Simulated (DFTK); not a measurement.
A run of DFTK 0.8.2:

The input run.jl:

```julia
using DFTK
using PseudoPotentialData
using Unitful, UnitfulAtomic
using LinearAlgebra, Printf
include("save.jl")
disable_threading()

# lattice vectors are the columns
lattice = austrip(1u"Å") * [         3.965            0.0            0.0;
                      0.0          3.965            0.0;
                      0.0            0.0          3.965]
symbols   = [:La, :Mg]
positions = [[0.5, 0.5, 0.5],
             [0.0, 0.0, 0.0]]
pseudopotentials = PseudoFamily("dojo.nc.sr.pbe.v0_4_1.standard.upf")
elements = Dict(s => ElementPsp(s, pseudopotentials) for s in unique(symbols))
atoms    = [elements[s] for s in symbols]

build_model(lattice, positions; symmetries=true) =
    model_DFT(lattice, atoms, positions;
              functionals=PBE(),
              temperature=austrip(0.05u"eV"),
              smearing=Smearing.FermiDirac(),
              symmetries)
Ecut  = 55.0  # hartree
kgrid = [7, 7, 7]
tol   = 1e-6
to_GPa = ustrip(uconvert(u"GPa", 1u"hartree/bohr^3"))

model = build_model(lattice, positions)
basis = PlaneWaveBasis(model; Ecut, kgrid)
display(basis)
scfres = self_consistent_field(basis;
                               tol,
                               nbandsalg=AdaptiveBands(model; n_bands_converge=15))
display(scfres.energies)
@printf "Fermi level: %.6f eV\n" ustrip(auconvert(u"eV", something(scfres.εF, NaN)))
forces = compute_forces_cart(scfres)
println("Forces (eV/Å)")
for (s, f) in zip(symbols, forces)
    @printf "%-3s %12.6f %12.6f %12.6f\n" s ustrip.(auconvert.(u"eV/Å", f))...
end
stress = compute_stresses_cart(scfres)
println("Stress (GPa)")
display(round.(stress * to_GPa; digits=4))
println("Levels at the first k-point (eV): ", round.(ustrip.(auconvert.(u"eV", scfres.eigenvalues[1][1:scfres.n_bands_converge])); digits=4))
save_scf!(scfres; forces, stress)
```

Potentials or basis: dojo.nc.sr.pbe.v0_4_1.standard.upf (PBE).

Run with:

```console
$ julia --threads=1 run.jl  # save.jl only writes the numbers to a file and isn't shown; printed stress counts tension as positive; times include loading and compiling
```

Hardware: 1 thread of Intel(R) Xeon(R) 6975P-C (Granite Rapids), with other jobs on the host.

Estimate the wall time of this run.

It took 3.1 min on 1 thread of Intel(R) Xeon(R) 6975P-C (Granite Rapids), with other jobs on the host, peak memory 2 GiB. Counts: scf iterations 17, k points 20, plane waves 8226, bands 15.
